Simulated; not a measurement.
Structure: B4C (Cm) from a database of computed structures, at its r2SCAN minimum. It is monoclinic, Cm (No. 8); conventional cell a = 8.753 Å, b = 5.594 Å, c = 5.045 Å, β = 118.8°, 7.22 Å³ an atom. B has 1 C at 1.66 Å and 5 B at 1.80–1.83 Å; B has 5 B at 1.74–1.80 Å and 1 C at 1.76 Å; B has 6 B at 1.74–1.83 Å; B has 2 C at 1.58–1.73 Å and 4 B at 1.76–1.79 Å; B has 1 C at 1.60 Å and 5 B at 1.75–1.80 Å; B has 1 C at 1.61 Å and 5 B at 1.75–1.81 Å; B has 2 C at 1.61–1.76 Å and 4 B at 1.75–1.80 Å; B has 2 C at 1.43 Å (further sites aren't listed).

```
B C
1.0
     4.37641   -2.79722    0.00008
     4.37641    2.79722    0.00008
    -2.43070    0.00000    4.42084
B C
12 3
Direct
  0.50815 0.50815 0.16254
  0.49771 0.17583 0.51531
  0.50612 0.83101 0.49538
  0.17583 0.49771 0.51531
  0.83101 0.50612 0.49538
  0.69344 0.69344 0.81942
  0.30999 0.30999 0.18815
  0.69679 0.18817 0.30522
  0.30395 0.81746 0.70080
  0.18817 0.69679 0.30522
  0.81746 0.30395 0.70080
  0.99947 0.99947 0.01093
  0.49695 0.49695 0.82498
  0.87578 0.87578 0.11841
  0.12053 0.12053 0.89605
```

The questions ask for values computed with an electronic-structure code on this geometry. No spin polarisation and no zero-point or thermal motion.

Given (6×6×6 mesh): PBE gives an indirect gap of 2.92 eV, from Y₂ to A; the least direct gap is 3.12 eV at A. A second conduction valley, at V₂, lies only 28 meV higher, so their order isn't settled.

Q: What does HSE06 give for the gap (4×4×4 mesh)?

A: With HSE06 the valence top lies at Y₂ and the conduction bottom at A, 3.80 eV higher; the smallest vertical gap, at Y₂, is 4.15 eV. The gap differs by +0.88 eV from PBE's.

Q: What does PBE0 give for the gap (4×4×4 mesh)?

A: PBE0 gives an indirect gap of 4.52 eV, from Y₂ to A; the least direct gap is 4.86 eV at Y₂. The gap differs by +1.60 eV from PBE's.

Q: What are ε∞ and the Born charges with r2SCAN?

A: The clamped-ion dielectric constant comes out as a tensor with principal values 6.65, 6.81, 6.86. Born charges, averaged over directions: B -0.20 to +2.39, C -1.88 to -0.71 e. The program notes that the ground state's band table doesn't vouch for all the bands that the response reads.

The meshes of the hybrids are coarse, so their gaps aren't converged to the digits shown.

Cost: 6 timed runs behind this (inputs of 15 atoms) took 14 s to 2.8 min of wall time each (median 49 s), on one NVIDIA H100 GPU, with 2 threads of AMD EPYC 7R13 (Zen 3). For example: PBE relaxation, 14 s; PBE band structure, 15 s; r2SCAN relaxation, 16 s; HSE06 single point, 83 s; PBE0 single point, 2.8 min. The times give a sense of scale, and aren't a controlled comparison. The hosts were shared, so the times are rough. The program was a development build.
